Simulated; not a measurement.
**EuN (Fm-3m): couplings from the magnetic force theorem**

```
Eu N
1.0
     0.00000   -2.50700    2.50700
     0.00000    2.50700    2.50700
    -5.01400    0.00000    0.00000
Eu N
2 2
Direct
  0.00000 0.00000 0.00000
  0.50000 0.50000 0.50000
  0.00000 0.00000 0.50000
  0.50000 0.50000 0.00000
```

The source of the geometry is a structure as deposited in COD, repeated to hold the magnetic orders; atoms and cell stay fixed.

Functional, mesh and filling: PBE, 9×9×6 k mesh, Fermi–Dirac smearing of 0.05 eV. PAW means the program on its default frozen-core files. Site moments are integrated in spheres about the atoms. Start moments (μB): Eu1 6.1, Eu2 -6.1.

Site moments (μB): Eu1 6.14, Eu2 -6.14, N3 0.13, N4 -0.13. Cell moment 0.00 μB.

Couplings come from the force theorem (directions of the magnetic atoms constrained, all else relaxed) on a 9×9×6 mesh, with E = −Σ J e_i·e_j over ordered pairs of unit vectors, so positive J favours parallel moments.

```csv
pair,count,J PAW (meV)
"Eu1–Eu at 3.55 Å, set 1",4,+7.86
"Eu1–Eu at 3.55 Å, set 2",8,+7.36
"Eu1–Eu at 5.01 Å, set 1",4,+2.02
"Eu1–Eu at 5.01 Å, set 2",2,-0.76
"Eu1–Eu at 6.14 Å, set 1",8,+0.20
"Eu1–Eu at 6.14 Å, set 2",16,+0.32
"Eu1–Eu at 7.09 Å, set 1",4,-0.07
"Eu1–Eu at 7.09 Å, set 2",8,-0.73
"Eu1–Eu at 7.93 Å, set 1",8,-0.44
"Eu1–Eu at 7.93 Å, set 2",8,-0.89
"Eu1–Eu at 7.93 Å, set 3",8,-0.84
Eu1–Eu at 8.68 Å,8,-0.04
```

Pairs at one distance with different couplings are listed as sets.

The program reports that this state isn't the lowest of its own couplings.

The couplings come from one mesh, and their convergence in k wasn't tested.

Without U a semilocal functional puts the f levels too near the Fermi level, which can change moments and the order of magnetic states; site and cell moments are spin moments. The runs typed with the search for lower states off end where their start leads. Spin–orbit coupling is left out although heavy atoms are present. With open f shells a run can end in a state that isn't the lowest. The magnetic state is the one that this cell and start allow. It needn't be the compound's measured order, which may need a larger cell or be absent.

The run behind this (4 atoms in its input) needed 3.3 min of wall time on 2 threads of Intel Xeon at 2.6 GHz (Ice Lake), with a peak memory of 2.2 GiB. The command was `dft run input.yaml --threads 2 --pin off --max-ram 6144MiB --backend cpu --events-out ev --progress --plain --runs-dir out`. The host was shared with other jobs. The program was a development build.
